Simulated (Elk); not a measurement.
Eigenvalues along a path: a virtual crystal with nuclear charges 52.00, 52.00, 78.15

```
cell (Å)
  4.0100 0.0000 0.0000
  -2.0050 3.4728 0.0000
  0.0000 0.0000 5.2010
atom  nuclear charge  fractional position
  1  52.00  0.3333 0.6667 0.2500
  2  52.00  0.6667 0.3333 0.7500
  3  78.15  0.0000 0.0000 0.0000
```

The cell is entry 9009116 of the Crystallography Open Database, unrelaxed; the entry departs somewhat from later or room-temperature determinations.

All numbers are PBEsol results (scalar-relativistic) from Elk 11.2.3 (with local patches), with a Γ-centred 9×9×6 k mesh, Fermi–Dirac smearing of 0.054 eV, R·Kmax = 7.5, lmax = 8, sphere radii Te 2.29, Z=78.15 2.47 bohr, no spin polarisation. Methods: all-electron APW+lo with Dirac cores.

This run: nuclear charge of Pt moved to 78.15.

Fractional nuclear charges stand for the mean of neighbouring elements (virtual-crystal approximation).

Spin–orbit coupling is left out of the bands (the Dirac cores keep it), which matters for the heavy atoms. Elk's basis wasn't converged run by run.

Path points, in fractions of the reciprocal vectors: Γ (0.000, 0.000, 0.000), M (0.500, 0.000, 0.000), K (0.333, 0.333, 0.000), A (0.000, 0.000, 0.500), L (0.500, 0.000, 0.500), H (0.333, 0.333, 0.500). Levels in eV from the Fermi level; bands 21 to 37, counted from the lowest band of the run. The gap is zero.

```
# k(1/Å) point b21 b22 b23 b24 b25 b26 b27 b28 b29 b30 b31 b32 b33 b34 b35 b36 b37
0.000 Γ -14.41 -10.83 -7.02 -6.29 -6.29 -4.27 -4.27 -2.96 -0.65 -0.65 1.04 1.04 1.30 2.60 4.17 5.76 5.76
0.181 - -14.29 -10.90 -6.90 -6.23 -6.20 -4.35 -4.32 -3.08 -1.37 -0.97 0.40 1.26 1.42 3.41 4.59 5.65 6.04
0.362 - -13.96 -11.10 -6.56 -6.05 -5.94 -4.70 -4.42 -3.51 -2.29 -1.66 -0.58 1.44 1.69 3.64 5.13 6.52 6.85
0.543 - -13.45 -11.38 -6.22 -5.82 -5.73 -5.18 -4.47 -3.81 -2.77 -2.43 -1.60 0.95 2.10 3.41 5.74 6.30 6.30
0.724 - -12.84 -11.73 -6.77 -5.65 -5.40 -4.75 -4.31 -3.77 -3.25 -3.16 -2.56 0.31 2.39 3.46 5.40 5.77 5.92
0.905 M -12.36 -12.08 -7.10 -5.60 -5.22 -4.00 -3.99 -3.94 -3.66 -3.56 -3.11 0.06 2.49 3.51 5.19 5.65 5.78
1.035 - -12.34 -12.06 -7.08 -5.66 -5.21 -4.35 -4.31 -3.90 -3.62 -3.40 -2.53 0.01 1.96 3.47 4.88 5.80 6.98
1.166 - -12.28 -12.01 -7.04 -5.80 -5.35 -4.88 -4.54 -3.98 -3.19 -2.98 -1.96 -0.16 1.00 3.13 4.98 6.96 8.21
1.296 - -12.18 -11.98 -7.05 -5.90 -5.77 -4.85 -4.70 -4.08 -2.70 -2.50 -1.81 -0.34 0.12 2.79 5.74 7.64 7.84
1.427 K -12.05 -12.05 -7.08 -5.92 -5.92 -4.77 -4.77 -4.14 -2.28 -2.17 -2.17 -0.33 -0.33 2.69 6.31 7.54 7.54
1.601 - -12.39 -11.84 -6.88 -5.87 -5.83 -4.89 -4.73 -4.03 -2.84 -2.69 -1.44 -0.15 0.09 2.83 5.94 6.64 8.69
1.775 - -12.94 -11.59 -6.25 -5.89 -5.70 -5.25 -4.64 -3.98 -3.07 -3.00 -0.74 0.15 0.89 3.17 5.72 5.81 7.83
1.949 - -13.52 -11.32 -6.17 -5.81 -5.73 -5.22 -4.61 -3.89 -2.76 -2.70 -0.17 0.55 1.45 3.65 5.10 5.97 7.41
2.123 - -13.99 -11.08 -6.59 -6.06 -5.97 -4.57 -4.49 -3.48 -2.19 -1.92 0.20 0.96 1.58 4.22 4.39 6.77 6.82
2.297 - -14.30 -10.90 -6.91 -6.23 -6.20 -4.34 -4.32 -3.07 -1.30 -1.01 0.56 1.13 1.43 3.40 4.58 5.59 6.05
2.472 Γ -14.41 -10.83 -7.02 -6.29 -6.29 -4.27 -4.27 -2.96 -0.65 -0.65 1.04 1.04 1.30 2.60 4.17 5.76 5.76
2.623 - -14.34 -11.08 -6.71 -6.28 -6.28 -4.28 -4.28 -2.93 -0.76 -0.76 0.91 1.20 1.20 2.69 4.48 5.65 5.65
2.774 - -14.15 -11.63 -6.26 -6.26 -6.00 -4.29 -4.29 -2.84 -0.97 -0.97 0.02 1.57 1.57 3.04 5.01 5.37 5.37
2.925 - -13.88 -12.19 -6.23 -6.23 -5.29 -4.30 -4.30 -2.63 -1.15 -1.15 -0.94 1.96 1.96 3.58 5.04 5.04 5.47
3.076 A -13.71 -12.47 -6.22 -6.22 -4.98 -4.30 -4.30 -2.39 -1.50 -1.22 -1.22 2.14 2.14 3.92 4.88 4.88 5.66
3.256 - -13.60 -12.43 -6.35 -6.16 -4.96 -4.41 -4.37 -2.54 -2.09 -1.22 -0.41 1.17 1.67 3.90 4.82 5.54 6.09
3.437 - -13.28 -12.34 -6.57 -6.02 -5.19 -4.59 -4.48 -3.36 -1.45 -1.34 -0.94 0.59 0.96 3.34 5.27 6.10 6.87
3.618 - -12.82 -12.21 -6.76 -5.99 -5.88 -4.48 -4.47 -3.66 -2.51 -1.79 -0.82 0.59 0.71 3.34 4.75 7.07 8.17
3.799 - -12.42 -12.04 -7.28 -6.16 -5.83 -4.52 -4.24 -3.80 -3.51 -2.42 -0.77 0.50 1.02 3.76 4.37 6.75 8.26
3.980 L -12.30 -11.90 -7.61 -5.94 -5.83 -4.88 -4.03 -3.92 -3.60 -2.78 -0.86 0.49 1.22 4.16 4.16 6.25 8.24
4.111 - -12.27 -11.90 -7.54 -6.12 -5.59 -4.95 -4.00 -3.95 -3.78 -2.82 -1.39 0.94 1.52 4.23 4.42 6.35 8.05
4.241 - -12.18 -11.92 -7.31 -6.27 -5.27 -5.24 -4.20 -3.96 -3.92 -2.89 -2.22 1.58 2.08 4.55 5.14 6.65 7.57
4.372 - -12.06 -11.94 -6.94 -6.38 -5.87 -4.84 -4.37 -3.99 -3.96 -2.95 -2.87 2.07 2.36 5.23 6.06 6.99 7.07
4.502 H -11.97 -11.97 -6.44 -6.44 -6.44 -4.46 -4.46 -4.20 -3.98 -3.03 -3.03 2.34 2.34 5.72 6.67 6.67 6.91
4.677 - -12.05 -12.04 -6.82 -6.53 -5.72 -4.81 -4.57 -3.96 -3.60 -3.10 -2.72 2.10 2.14 5.24 6.00 7.08 7.08
4.851 - -12.39 -12.13 -6.64 -6.63 -5.38 -4.97 -4.44 -3.91 -2.84 -2.79 -2.17 1.29 1.81 4.70 5.37 7.12 7.34
5.025 - -12.87 -12.24 -6.68 -6.15 -5.39 -4.85 -4.44 -3.71 -2.10 -1.89 -1.38 0.22 1.50 4.32 4.94 6.28 7.16
5.199 - -13.31 -12.35 -6.55 -6.05 -5.05 -4.61 -4.52 -3.32 -1.83 -0.92 -0.66 -0.02 1.22 4.15 4.69 5.85 6.74
5.373 - -13.61 -12.43 -6.34 -6.17 -4.96 -4.39 -4.37 -2.48 -2.13 -1.19 -0.44 1.25 1.64 4.31 4.33 5.59 6.20
5.547 A -13.71 -12.47 -6.22 -6.22 -4.98 -4.30 -4.30 -2.39 -1.50 -1.22 -1.22 2.14 2.14 3.92 4.88 4.88 5.66
```

Time and hardware: the Elk run behind this (3 atoms in its input) needed 78 s of wall time on one thread of Arm Neoverse V1. The command was `OMP_NUM_THREADS=1 elk`. The host was shared, so the time is rough.
